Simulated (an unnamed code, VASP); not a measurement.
Two plane-wave programs on CuO

```
Cu O
1.0
     0.00000    2.26137    2.26137
     2.26137    0.00000    2.26137
     2.26137    2.26137    0.00000
Cu O
1 1
Cartesian
  0.0000 0.0000 0.0000
  3.3921 3.3921 3.3921
```

Alike in both runs: task relaxation of cell and atoms; functional PBE; k mesh 16 × 16 × 16; occupations gaussian, width 0.1 eV; no spin polarisation.

|  | VASP | unnamed code |
| --- | --- | --- |
| version | VASP 6.6.1 | unnamed code |
| potentials or method | VASP PAW PBE potentials, release 64 (Cu, O) | scalar-relativistic, plane waves, PAW |
| plane-wave cutoff (eV) | 600 | 420 |
| valence electrons in the cell | 17 | 25 |

|  | VASP | unnamed code | unnamed code less VASP |
| --- | --- | --- | --- |
| gap on the k mesh at the Fermi level, each at its own relaxed structure (eV) | none | none | - |
| relaxed volume (Å³/atom) | 11.63 | 11.56 | -0.062 |
| relaxed cell length with the largest relative difference (Å) | 3.204 | 3.198 | -0.0057 |

A gap of «none» marks a metal or a gap that the smearing closes. The two sets of potentials don't hold the same shells in valence.

Caveats: an odd number of electrons without spin polarisation forces a metal; a magnetic or distorted state may lie lower; the run has no spin polarisation; semilocal functionals often make such compounds metallic where correlation or magnetic order opens a gap, which also shifts bond lengths. Zero-point motion and thermal expansion aren't in these numbers. PBE usually gives volumes a little too large and moduli too small.
